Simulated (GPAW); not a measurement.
TePt in GPAW: the effect of functional

TePt, a slab with vacuum:

```
Te Pt
1.0
     3.96313    0.00000    0.00000
    -1.98157    3.43217    0.00000
     0.00000    0.00000   25.57772
Te Pt
4 4
Direct
  0.00000 0.00000 0.29322
  0.00000 0.00000 0.44635
  0.66667 0.33333 0.55365
  0.66667 0.33333 0.70678
  0.66667 0.33333 0.34088
  0.33333 0.66667 0.39870
  0.33333 0.66667 0.60130
  0.00000 0.00000 0.65912
```

| Property | Result |
| --- | --- |
| Program | GPAW 26.7.0 |
| Cutoff | 450 eV |
| Basis | pw |
| k mesh | 5 × 5 × 1 |
| Occupations | fermi-dirac, width 0.05 eV |
| Spin | no spin polarisation |
| Task of each run | relaxation of the atoms |

The series moves functional from these settings.

| functional | work function bottom (eV) | dipole z (e·Å) | work function top (eV) |
| --- | --- | --- | --- |
| LDA | 4.74 | -0.00149 | 4.737 |
| PBE | 4.424 | -0.00366 | 4.447 |
| PBEsol | ? | ? | ? |
| RPBE | 4.308 | -0.00338 | 4.332 |
| vdW-DF-cx | 4.645 | -0.00344 | 4.667 |

Task: What does the run at PBEsol give?

Result: Work function bottom (eV) 4.521; dipole z (e·Å) -0.00202; work function top (eV) 4.528.

Caveat: the k mesh is coarse (spacing up to 0.37 Å⁻¹), so the values aren't converged; the real-space grid changes only in steps as the cell moves.

The GPAW run behind this (8 atoms in its input) took 60 min on one thread of Arm Neoverse V2. The host was shared with other jobs.
